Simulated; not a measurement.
**AlClO, relaxed**

Wanted: the geometry at rest of AlClO (a database structure at a slightly changed volume), relaxing the atoms in a fixed cell, and its electronic structure there.

Program: an electronic-structure code. Level of theory: DFT, r2SCAN, no spin polarisation, plane waves, PAW. These are calculated values, not measurements.

### 1 The cell

It takes space group Pmmn (No. 59, orthorhombic). Conventional cell: a = 3.591 Å, b = 3.601 Å, c = 7.630 Å, α = 90.00°, β = 90.00°, γ = 90.00°. Around Al (site symmetry mm2) lie 4 O at 1.80 to 2.05 Å and 2 Cl at 2.51 Å. Around O (site symmetry mm2) lie 4 Al at 1.80 to 2.05 Å. Cl (site symmetry mm2) has 2 Al at 2.51 Å as nearest neighbours.

Symmetry-reduced, conventional setting; the input below types the cell that was run:

```cif
data_structure
_symmetry_space_group_name_H-M 'Pmmn:1'
_symmetry_Int_Tables_number 59
_cell_length_a 3.5910
_cell_length_b 3.6010
_cell_length_c 7.6297
_cell_angle_alpha 90.000
_cell_angle_beta 90.000
_cell_angle_gamma 90.000
_cell_volume 98.66
loop_
_atom_site_label
_atom_site_type_symbol
_atom_site_symmetry_multiplicity
_atom_site_Wyckoff_symbol
_atom_site_fract_x
_atom_site_fract_y
_atom_site_fract_z
_atom_site_occupancy
Al1 Al 2 b 0.00000 0.50000 0.07000 1
O1 O 2 a 0.50000 0.50000 0.94000 1
Cl1 Cl 2 a 0.50000 0.50000 0.30000 1
```

It starts from an earlier solution of the starting cell (checkpoint.read).

### 2 The walk to rest

File input.yaml:

```yaml
crystal:
  lattice:
    - [3.600996, 0.0, 0.0]
    - [0.0, 3.591049, 0.0]
    - [0.0, 0.0, 7.629735]
  atoms:
    - { symbol: Al, position: [0.0, 0.5, 0.07] }
    - { symbol: Al, position: [0.5, 0.0, 0.93] }
    - { symbol: O, position: [0.0, 0.0, 0.94] }
    - { symbol: O, position: [0.5, 0.5, 0.06] }
    - { symbol: Cl, position: [0.0, 0.0, 0.3] }
    - { symbol: Cl, position: [0.5, 0.5, 0.7] }
  symmetry: { tolerance: 0.0003 }
kpoints:
  mp_grid: { grid: [7, 7, 3], shift: [0, 0, 0] }
magnetization:
  spin_polarized: false
scf:
  occupations: { method: fermi_dirac, width: 0.0927 }
  lower_state_search: "off"
hamiltonian:
  pseudopotentials: { kind: paw }
  xc: r2scan
basis:
  ecutwfc: 500
  fft_grid_basis: typed
relax:
  max_steps: 60
output:
  forces: true
  stress: true
  eigenvalues: true
  bader: true
  populations: true
  elf: true
  write_potential: true
  volumetric_format: npy
  dos:
    e_range: [-12, 8]
    de: 0.05
    projected: { site_lists: { Al: [Al], Cl: [Cl], O: [O] } }
checkpoint:
  read: saved_state
```

Launch:

```bash
dft run input.yaml --threads 2 --pin off --max-ram 3584MiB --backend cpu --events-out ev --progress --plain --runs-dir out
```

Before running it: what results should come out? Wanted: moves; energy gained; largest move; pressure left in the fixed cell; gap; Bader charges.

The runs gave:

```
                            quantity                          value
                               moves                              4
                       energy gained                 170.5 meV/atom
                        largest move                    0.30 Å (Al)
space group (0.01 Å), before / after                    Pmmn / Pmmn
     pressure left in the fixed cell                       -9.3 GPa
                          gap (mesh)                5.02 eV, direct
                       Bader charges  Al +2.55, O -1.72, Cl -0.83 e
```

What this shows: In the fixed cell the largest move of an atom is 0.30 Å; the energy fell by 170.5 meV per atom. The fixed cell still holds a mean pressure of -9.3 GPa, so it would shrink if let free. With 8 symmetry operations imposed, the end may be a saddle point towards distortions that break them. It is gapped: 5.02 eV, direct at the points sampled; within 0.7 eV of the edges the states project mainly on Cl p (75 %) and O p (23 %) below and Al s (57 %) and O s (13 %) above. Gaps from semilocal functionals tend to lie below the measured ones. Al loses most charge (+2.55 e on average) and O gains most (-1.72 e).

Caveats: the SCF threshold is loose for a stress.

Timing: the run behind this (6 atoms in its input) took 80 s (wall time) on 2 threads of Arm Neoverse V1. The host was shared, so the time is rough. The program was a development build.
